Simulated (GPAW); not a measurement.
Crystal: Te.

```xyz
3
Lattice="4.4540 0.0000 0.0000 -2.2270 3.8573 0.0000 0.0000 0.0000 5.9240" Properties=species:S:1:pos:R:3 pbc="T T T"
Te    1.6279    2.8197    0.0000
Te   -0.5991    1.0376    3.9493
Te    1.1981    0.0000    1.9747
```

| Property | Result |
| --- | --- |
| Program | GPAW 26.7.0 |
| Task | relaxation of cell and atoms |
| Functional | PBE |
| Potentials or basis | GPAW PAW data sets (gpaw-data 1.2.1) |
| Cutoff | 600 eV |
| Basis | pw |
| k mesh | 7 × 7 × 5 |
| Occupations | fermi-dirac, width 0.05 eV |
| Spin | no spin polarisation |

At the start: pressure 1.1 GPa; volume 33.93 Å³/atom.

How do energy, volume and symmetry change on relaxing?

Over 3 steps the energy falls by 2.4 meV/atom and the volume is 34.49 Å³/atom (+1.7 %); space group P3_121 (No. 152, to 0.05 Å).

The path:
```tsv
step	energy change (eV)	largest force (eV/Å)	pressure (GPa)	volume (Å³)
1	0.0000	0.1110	1.08	101.78
2	-0.0025	0.0843	0.87	102.11
3	-0.0073	0.0168	0.08	103.48
```

Final structure:
```cif
data_structure
_symmetry_space_group_name_H-M 'P 1'
_symmetry_Int_Tables_number 1
_cell_length_a 4.4769
_cell_length_b 4.4769
_cell_length_c 5.9617
_cell_angle_alpha 90.000
_cell_angle_beta 90.000
_cell_angle_gamma 120.000
_cell_volume 103.48
loop_
_atom_site_label
_atom_site_type_symbol
_atom_site_fract_x
_atom_site_fract_y
_atom_site_fract_z
_atom_site_occupancy
Te1 Te 0.72928 0.72928 0.00000 1
Te2 Te 0.00000 0.27072 0.66667 1
Te3 Te 0.27072 0.00000 0.33333 1
```

Caveat: the real-space grid changes only in steps as the cell moves.

The PBE cell relaxation behind this (3 atoms in its input) took 4.6 min on one thread of Intel Xeon Platinum 8488C (Sapphire Rapids). The host was shared with other jobs.
